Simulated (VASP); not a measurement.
Runs of VASP 6.6.1 on ZrOs. Symmetry: Pm-3m, No. 221, cubic system. The conventional cell has a = 3.214 Å, b = 3.214 Å, c = 3.214 Å, α = 90.00°, β = 90.00°, γ = 90.00°. Zr (site symmetry m-3m) has 8 Os at 2.78 Å as nearest neighbours. Around Os (site symmetry m-3m) lie 8 Zr at 2.78 Å. 

```csv
task,cell,cutoff (eV),target pressure,gap on the mesh (eV),pressure (GPa)
single point,"Pm-3m, 16.61 Å³/atom",520,-,none,15.1
single point,"Pm-3m, 17.44 Å³/atom",520,-,none,(a)
relaxation of cell and atoms,relaxed to 3 GPa,600,3 GPa,none,3.0
relaxation of cell and atoms,relaxed to 15 GPa,600,15 GPa,none,15.0
relaxation of cell and atoms,relaxed,600,-,none,0.0
```

Alike in all rows: level PBE; potentials or basis VASP PAW PBE potentials, release 64 (Zr_sv, Os); no spin polarisation; k mesh 14 × 14 × 14; smearing gaussian 0.1 eV.

Question: Estimate the missing entries.

Answer: (a) 2.9.

Caveats: the cell is relaxed towards a set pressure, so the enthalpy falls and the energy may rise (some runs); so large a pressure means that the cell lies far from this level's equilibrium, or that cutoff or potentials fall short (some runs).

A k mesh can miss the band edges, and the runs leave out spin-orbit coupling on Os, Zr.

A gap of «none» marks a metal or a gap under the smearing width.

Wall-clock times with 2 atoms in the input: PBE single point (2 runs), 29 to 43 s each; PBE cell relaxation (3 runs), 1.9 to 4.8 min each. They ran on one MPI rank of Intel Xeon Platinum 8559C (Emerald Rapids). Launch command: `mpirun -np 1 vasp_std > vasp.out`. This isn't a like-for-like benchmark. The hosts were shared with other jobs.
